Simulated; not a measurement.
Predict the output of the script below (unnamed code's Python interface).

`run_ecut.py`
```python
"""Cutoff test for SnS."""

import warnings

import dft as az
from tabulate import tabulate


def main() -> None:
    warnings.simplefilter("ignore", az.DeckWarning)

    lattice = az.Lattice.of(
        (2.074, -5.74, 0.0),
        (2.074, 5.74, 0.0),
        (0.0, 0.0, 4.177),
    )
    sites = [
        ("Sn", (0.88, 0.12, 0.25)),
        ("Sn", (0.12, 0.88, 0.75)),
        ("S", (0.651, 0.349, 0.25)),
        ("S", (0.349, 0.651, 0.75)),
    ]
    cell = az.Crystal(lattice=lattice)
    for symbol, position in sites:
        cell = cell.atom(symbol, position)

    model = (
        cell.calculation()
        .functional(az.Functional.PBESOL)
        .kpoints(6)  # the mesh must be finer for metals
        .occupations("Fixed")  # no smearing
        .scf(tolerance=1e-10)
        .band_table()  # levels at the mesh points
    )

    rows = []
    for value in [250, 325, 400, 475, 550]:
        data = model.basis(value).run(threads=1, pin="off").report
        rows.append((value, data["free_energy_ev"] / len(data["lattice"]["sites"]), data["n_iterations"], data["gap_by_band_count_ev"], data["n_pw"]))

    print(tabulate(rows, headers=["cutoff (eV)", "F/atom (eV)", "iterations", "gap by band count (eV)", "plane waves"], floatfmt=".4f", tablefmt="github"))

    # differences from the last row
    for row in rows[:-1]:
        shift = 1000 * (row[1] - rows[-1][1])
        print(f"{row[0]}: {shift:+.2f} meV/atom" + ("  (within 2 meV)" if abs(shift) < 2 else ""))


if __name__ == "__main__":
    main()
```

```console
$ python run_ecut.py
|   cutoff (eV) |   F/atom (eV) |   iterations |   gap by band count (eV) |   plane waves |
|---------------|---------------|--------------|--------------------------|---------------|
|           250 |    -3417.4989 |            9 |                   0.6221 |           893 |
|           325 |    -3417.7748 |            8 |                   0.6049 |          1319 |
|           400 |    -3417.7812 |            9 |                   0.6049 |          1813 |
|           475 |    -3417.7821 |            9 |                   0.6051 |          2353 |
|           550 |    -3417.7823 |            9 |                   0.6051 |          2889 |
250: +283.41 meV/atom
325: +7.46 meV/atom
400: +1.03 meV/atom  (within 2 meV)
475: +0.18 meV/atom  (within 2 meV)
```

From 400 eV on it stays within 2 meV an atom of the value at 550 eV; the first row (250 eV) is off by 283.4 meV and the last but one by 0.18 meV. The energy falls steadily, as expected when plane waves are added. The last run costs about 2.3 times the first.

What to keep in mind:
- Semilocal gaps usually lie well under measured ones.
- Of the deposited cell: it was measured well above room temperature.
- This is a high-temperature or high-pressure form, not the ambient phase.
- The structure is a deposited one; some such entries were measured under pressure or heat, so a shift against it needn't be the functional's error alone.
- Levels are Kohn-Sham eigenvalues on this mesh, without spin-orbit coupling.
- Shifts are counted from the last row, which is itself no proven limit.
- The script silences the warnings on its input, which a real study should read.
- The whole script took 31 s on 1 thread of Arm Neoverse V1, on a shared host, peak memory 0.51 GiB.
